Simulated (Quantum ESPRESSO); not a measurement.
**GaP in Quantum ESPRESSO: the effect of exact exchange**

GaP:

```
Ga P
1.0
     3.84172    0.00000    0.00000
    -1.92086    3.32703    0.00000
     0.00000    0.00000    6.33293
Ga P
2 2
Cartesian
  0.0000 2.2180 0.0003
  1.9209 1.1090 3.1668
  0.0000 2.2180 2.3682
  1.9209 1.1090 5.5346
```

Measurements of this composition are mostly on another form, of space group No. 216.

Alike in all runs:

| Item | Value |
| --- | --- |
| Program | Quantum ESPRESSO 7.5 |
| Task | single point |
| Functional | PBE0 |
| Potentials or basis | SG15 PBE 1.2 |
| Cutoff | 1197 eV |
| Density cutoff | 4789 eV |
| k mesh | 4 × 4 × 1 |
| Occupations | fixed |
| Spin | no spin polarisation |

One run gave: gap on the mesh 2.70 eV. Which exact exchange did it use?
A. 0.25
B. 0.1
C. 0.15
D. 0.05
E. 0.35

A.

```tsv
exact exchange	gap on the mesh (eV)
0.05	1.61
0.1	1.88
0.15	2.15
0.25	2.70
0.35	3.27
0.5	4.16
```

Caveats: all runs use coarse meshes; the mesh is coarse for exact exchange, which widens gaps; an odd mesh through Γ misses points on the zone boundary, where band edges often lie.

Runs at the PBE level aren't shown here.

Cost: 6 timed runs behind this (PBE0 single point; inputs of 4 atoms) needed 83 s to 2.5 min of wall time each (median 1.8 min), on 2 MPI ranks of Arm Neoverse V2. Launch command of the longest: `OMP_NUM_THREADS=1 mpirun -n 2 pw.x -in pw.in > pw.out`. The hosts were shared, so the times are rough.
